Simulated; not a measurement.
The system is YbNi2.

```xyz
6
Lattice="0.0000 3.5495 3.5495 3.5495 0.0000 3.5495 3.5495 3.5495 0.0000" Properties=species:S:1:pos:R:3 pbc="T T T"
Yb    5.3243    5.3243    5.3243
Yb    3.5495    3.5495    3.5495
Ni    2.6621    0.8874    2.6621
Ni    2.6621    2.6621    0.8874
Ni    0.8874    2.6621    2.6621
Ni    0.8874    0.8874    0.8874
```

| Property | Result |
| --- | --- |
| Program | unnamed code |
| Task | relaxation of cell and atoms |
| Functional | LDA |
| Potentials or basis | built-in PAW |
| Cutoff | 420 eV (not typed: the program's choice for these potentials) |
| k mesh | 7 × 7 × 7 |
| Occupations | fermi-dirac, width 0.05 eV |
| Spin | collinear spin, ferromagnetic start |
| Starting moments | [1.0, 1.0, 1.0, 1.0, 1.0, 1.0] μB |

At the start: volume 14.91 Å³/atom.

Q: Where does the relaxation end?

A: It ends after 4 steps and the volume is 13.71 Å³/atom (-8.1 %); space group Fd-3m (No. 227, to 0.05 Å); moment 0.00 μB per cell.

The path:
```
step  energy change (eV)  largest force (eV/Å)  volume (Å³)
   1              0.0000                0.0000        89.44
   2             -0.2409                0.0000        82.40
   3             -0.2411                0.0000        82.23
   4             -0.2384                0.0000        82.23
```

Final structure:
```
Yb Ni
1.0
     0.00000    3.45148    3.45148
     3.45148    0.00000    3.45148
     3.45148    3.45148    0.00000
Yb Ni
2 4
Direct
  0.75000 0.75000 0.75000
  0.50000 0.50000 0.50000
  0.12500 0.62500 0.12500
  0.12500 0.12500 0.62500
  0.62500 0.12500 0.12500
  0.12500 0.12500 0.12500
```

Caveat: the plane-wave basis is chosen anew once the cell has moved, so the energies of steps on either side of that aren't comparable; without U or exact exchange the f levels are misplaced, which can close gaps and shift moments and volumes; the PAW data sets come from PBE, with cores solved anew for the run's functional, which leaves a small shift of forces and pressure; the starting moments weren't kept.

Run time: the LDA cell relaxation behind this (6 atoms in its input) took 3.2 min of wall time on 2 threads of Intel Xeon at 2.5 GHz (Skylake/Cascade Lake), with a peak memory of 0.6 GiB. Launch command: `dft run input.yaml --threads 2 --pin off --max-ram 5632MiB --backend cpu --events-out ev --progress --plain --runs-dir out`. The host was shared, and the program was a development build.
